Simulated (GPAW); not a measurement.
ScF3:

```
Sc F
1.0
     4.01245    0.00000    0.00000
     0.00000    4.01245    0.00000
     0.00000    0.00000    4.01245
Sc F
1 3
Cartesian
  0.0000 0.0000 0.0000
  0.0000 0.0000 2.0062
  2.0062 0.0000 0.0000
  0.0000 2.0062 0.0000
```

Base run:

```yaml
Program: GPAW 26.7.0
Functional: PBE
Potentials_or_basis: GPAW PAW data sets (gpaw-data 1.2.1)
Cutoff: 800 eV
Basis: pw
k_mesh: 6 × 6 × 6
Occupations: fermi-dirac, width 0.05 eV
Spin: no spin polarisation
```

Its results: band gap on the k mesh 6.33 eV, indirect (least direct gap 6.86 eV); pressure 2.2 GPa.

Q: The run is repeated on the same cell with these changes: functional from PBE to LDA; potentials or basis from GPAW PAW data sets (gpaw-data 1.2.1) to PAW data sets generated in the run's folder for this functional. What comes out?

A: Band gap on the k mesh 6.20 eV, indirect (least direct gap 6.74 eV); pressure -4.8 GPa.

Wall time of the runs with 4 atoms in the input: PBE band structure, 2.1 min; LDA band structure, 2.1 min. They ran on one thread of Arm Neoverse V1. This isn't a like-for-like benchmark. The hosts were shared with other jobs.
